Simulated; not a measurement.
Method: DFT PBE, scalar-relativistic, plane waves, PAW. Settings: cutoff 420 eV, Γ-centred meshes no coarser than 0.19 Å⁻¹ for metals and 0.3 Å⁻¹ for insulators (2π included), Gaussian smearing.

These are static lattice energies at zero pressure. Only the structures computed here compete, so a lower one can exist. The k mesh leaves about 4 meV/atom of noise in metals. No run is spin-polarised.

(1) Which of these relaxed structures of LiGa is the lowest in energy?
A.

```cif
data_structure
_symmetry_space_group_name_H-M 'Fm-3m'
_symmetry_Int_Tables_number 225
_cell_length_a 5.3164
_cell_length_b 5.3164
_cell_length_c 5.3164
_cell_angle_alpha 90.000
_cell_angle_beta 90.000
_cell_angle_gamma 90.000
_cell_volume 150.27
loop_
_atom_site_label
_atom_site_type_symbol
_atom_site_symmetry_multiplicity
_atom_site_Wyckoff_symbol
_atom_site_fract_x
_atom_site_fract_y
_atom_site_fract_z
_atom_site_occupancy
Li1 Li 4 a 0.00000 0.00000 0.00000 1
Ga1 Ga 4 b 0.50000 0.00000 0.00000 1
```

B.

```cif
data_structure
_symmetry_space_group_name_H-M 'P4/mmm'
_symmetry_Int_Tables_number 123
_cell_length_a 2.9350
_cell_length_b 2.9350
_cell_length_c 3.6290
_cell_angle_alpha 90.000
_cell_angle_beta 90.000
_cell_angle_gamma 90.000
_cell_volume 31.26
loop_
_atom_site_label
_atom_site_type_symbol
_atom_site_symmetry_multiplicity
_atom_site_Wyckoff_symbol
_atom_site_fract_x
_atom_site_fract_y
_atom_site_fract_z
_atom_site_occupancy
Li1 Li 1 d 0.50000 0.50000 0.50000 1
Ga1 Ga 1 a 0.00000 0.00000 0.00000 1
```

C.

```cif
data_structure
_symmetry_space_group_name_H-M 'Fd-3m:1'
_symmetry_Int_Tables_number 227
_cell_length_a 6.2533
_cell_length_b 6.2533
_cell_length_c 6.2533
_cell_angle_alpha 90.000
_cell_angle_beta 90.000
_cell_angle_gamma 90.000
_cell_volume 244.53
loop_
_atom_site_label
_atom_site_type_symbol
_atom_site_symmetry_multiplicity
_atom_site_Wyckoff_symbol
_atom_site_fract_x
_atom_site_fract_y
_atom_site_fract_z
_atom_site_occupancy
Li1 Li 8 b 0.25000 0.75000 0.25000 1
Ga1 Ga 8 a 0.25000 0.25000 0.25000 1
```

D.

```cif
data_structure
_symmetry_space_group_name_H-M 'P6_3/mmc'
_symmetry_Int_Tables_number 194
_cell_length_a 4.5436
_cell_length_b 4.5436
_cell_length_c 5.0676
_cell_angle_alpha 90.000
_cell_angle_beta 90.000
_cell_angle_gamma 120.000
_cell_volume 90.60
loop_
_atom_site_label
_atom_site_type_symbol
_atom_site_symmetry_multiplicity
_atom_site_Wyckoff_symbol
_atom_site_fract_x
_atom_site_fract_y
_atom_site_fract_z
_atom_site_occupancy
Li1 Li 2 d 0.33333 0.66667 0.75000 1
Ga1 Ga 2 c 0.33333 0.66667 0.25000 1
```

E.

```cif
data_structure
_symmetry_space_group_name_H-M 'P6/mmm'
_symmetry_Int_Tables_number 191
_cell_length_a 5.3248
_cell_length_b 5.3248
_cell_length_c 4.4412
_cell_angle_alpha 90.000
_cell_angle_beta 90.000
_cell_angle_gamma 120.000
_cell_volume 109.05
loop_
_atom_site_label
_atom_site_type_symbol
_atom_site_symmetry_multiplicity
_atom_site_Wyckoff_symbol
_atom_site_fract_x
_atom_site_fract_y
_atom_site_fract_z
_atom_site_occupancy
Li1 Li 3 f 0.50000 0.00000 0.00000 1
Ga1 Ga 1 a 0.00000 0.00000 0.00000 1
Ga2 Ga 2 d 0.33333 0.66667 0.50000 1
```

## Answers

(1) C. The Fd-3m (No. 227) one; the nearest of the others lies 58 meV/atom higher.

Cost: 10 of the runs behind this (PBE cell relaxation) took 4.7 s to 4.2 min of wall time each (median 27 s), on 1 to 2 threads of Arm Neoverse V1 or Arm Neoverse V2 (where recorded). Some hosts were shared with other jobs. The program was a development build.
